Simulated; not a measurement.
LuN under changes of volume

One of the cells (13.532 Å³/atom); the others are scaled copies at fixed shape and fractional positions:

```
Lu N
1.0
     0.00000    2.38300    2.38300
     2.38300    0.00000    2.38300
     2.38300    2.38300    0.00000
Lu N
1 1
Direct
  0.00000 0.00000 0.00000
  0.50000 0.50000 0.50000
```

- Program: an electronic-structure code
- Functional: PBE
- Potentials or basis: all-electron LAPW, scalar-relativistic
- Cutoff: 332 eV (chosen from the basis error)
- Basis error allowed: 0.0005 eV/atom
- k mesh: 10 × 10 × 10
- Occupations: fermi-dirac, width 0.05 eV
- Spin: no spin polarisation

| volume (Å³/atom) | energy over the lowest point (meV/atom) | pressure (GPa) |
| --- | --- | --- |
| 12.720 | 26.32 | 11.4 |
| 12.991 | 10.78 | 7.0 |
| 13.262 | ? | ? |
| 13.532 | 0.00 | -0.4 |
| 13.803 | 3.45 | -3.6 |
| 14.074 | 12.02 | -6.5 |
| 14.344 | 25.22 | -9.1 |

Question: What does the run at 13.262 Å³/atom give?

Answer: Energy over the lowest point 2.23 meV/atom; pressure 3.1 GPa.

Worked out: A Birch-Murnaghan fit of order 3 (a polynomial in V^(-2/3)) to the other rows has its minimum at 13.50 Å³/atom with B0 = V·E''(V) = 170 GPa and B' = 4.1. It gives 2.24 meV/atom at 13.262 Å³/atom, against the run's 2.23, and -dE/dV = 3.1 GPa, against 3.1.

Energies are extrapolated to zero smearing.

Cost: 7 timed runs behind this (PBE single point; inputs of 2 atoms) took 7.1 to 10 s of wall time each (median 8.3 s), on one thread of Intel Xeon 6975P-C (Granite Rapids). Launch command: `dft run input.yaml --threads 1 --pin off --max-ram 3072MiB --backend cpu --events-out ev --progress --plain --runs-dir out`. The hosts were shared, and the program was a development build.
